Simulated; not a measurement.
TaSe2:

```
CELL_PARAMETERS angstrom
3.50985 0.00000 0.00000
-1.75492 3.03962 0.00000
0.00000 0.00000 6.59960
ATOMIC_POSITIONS crystal
Ta 0.00000 0.00000 0.00000
Se 0.33333 0.66667 0.24661
Se 0.66667 0.33333 0.75339
```

The cell is a database's computed one.

| Property | Result |
| --- | --- |
| Program | unnamed code |
| Task | relaxation of cell and atoms |
| Functional | PBE |
| Dispersion | D3(BJ) |
| Potentials or basis | built-in PAW |
| Cutoff | 420 eV (not typed: the program's choice for these potentials) |
| k mesh | 9 × 9 × 4 |
| Occupations | fermi-dirac, width 0.05 eV |
| Spin | no spin polarisation |

At the start: volume 23.47 Å³/atom.

Question: Where does the relaxation end?

Answer: It ends after 7 steps and the volume is 20.98 Å³/atom (-10.6 %); space group P-3m1 (No. 164, to 0.05 Å).

Step by step:
| step | energy change (eV) | largest force (eV/Å) | volume (Å³) |
| --- | --- | --- | --- |
| 1 | 0.0000 | 0.3097 | 70.41 |
| 2 | -0.0267 | 0.6142 | 61.85 |
| 3 | -0.0863 | 0.0609 | 64.34 |
| 4 | -0.0916 | 0.0245 | 62.77 |
| 5 | -0.0916 | 0.0069 | 62.96 |
| 6 | -0.0917 | 0.0002 | 62.95 |
| 7 | -0.0908 | 0.0005 | 62.95 |

Final structure:
```cif
data_structure
_symmetry_space_group_name_H-M 'P 1'
_symmetry_Int_Tables_number 1
_cell_length_a 3.4347
_cell_length_b 3.4347
_cell_length_c 6.1617
_cell_angle_alpha 90.000
_cell_angle_beta 90.000
_cell_angle_gamma 120.000
_cell_volume 62.95
loop_
_atom_site_label
_atom_site_type_symbol
_atom_site_fract_x
_atom_site_fract_y
_atom_site_fract_z
_atom_site_occupancy
Ta1 Ta 0.00000 0.00000 0.00000 1
Se1 Se 0.33333 0.66667 0.27141 1
Se2 Se 0.66667 0.33333 0.72859 1
```

Caveat: the plane-wave basis is chosen anew once the cell has moved, so the energies of steps on either side of that aren't comparable.

Time and hardware: the PBE+D3(BJ) cell relaxation behind this (3 atoms in its input) took 14 s (wall time) on 2 threads of Intel Xeon Platinum 8175M (Skylake/Cascade Lake), with a peak memory of 0.47 GiB. Launch command: `dft run input.yaml --threads 2 --pin off --max-ram 5632MiB --backend cpu --events-out ev --progress --plain --runs-dir out`. The host was shared with other jobs. The program was a development build.
